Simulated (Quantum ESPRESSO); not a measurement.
ZrOs under changes of volume

One of the cells (17.371 Å³/atom); the others are scaled copies at fixed shape and fractional positions:

```xyz
2
Lattice="3.2630 0.0000 0.0000 0.0000 3.2630 0.0000 0.0000 0.0000 3.2630" Properties=species:S:1:pos:R:3 pbc="T T T"
Os    0.0000    0.0000    0.0000
Zr    1.6315    1.6315    1.6315
```

| Item | Value |
| --- | --- |
| Program | Quantum ESPRESSO 7.5 |
| Functional | PBE |
| Potentials or basis | SSSP 1.3 efficiency PBE |
| Cutoff | 748 eV |
| Density cutoff | 5987 eV |
| k mesh | 8 × 8 × 8 |
| Occupations | fermi-dirac, width 0.05 eV |
| Spin | no spin polarisation |

```csv
volume (Å³/atom),energy over the lowest point (meV/atom),pressure (GPa)
16.329,72.45,18.5
16.676,38.30,12.9
17.023,15.43,7.9
17.371,2.90,3.3
17.718,0.00,-0.9
18.066,?,?
18.413,19.91,-8.2
```

Question: What does the run at 18.066 Å³/atom give?

Answer: Energy over the lowest point 5.95 meV/atom; pressure -4.8 GPa.

Worked out: A Birch-Murnaghan fit of order 3 (a polynomial in V^(-2/3)) to the other rows has its minimum at 17.66 Å³/atom with B0 = V·E''(V) = 210 GPa and B' = 3.2. It gives 5.91 meV/atom at 18.066 Å³/atom, against the run's 5.95, and -dE/dV = -4.6 GPa, against -4.8.

Energies are extrapolated to zero smearing.

Cost: 7 timed runs behind this (PBE single point; inputs of 2 atoms) took 33 to 36 s of wall time each (median 35 s), on one thread of Arm Neoverse V1. Launch command: `OMP_NUM_THREADS=1 pw.x -in pw.in > pw.out`. The hosts were shared, so the times are rough.
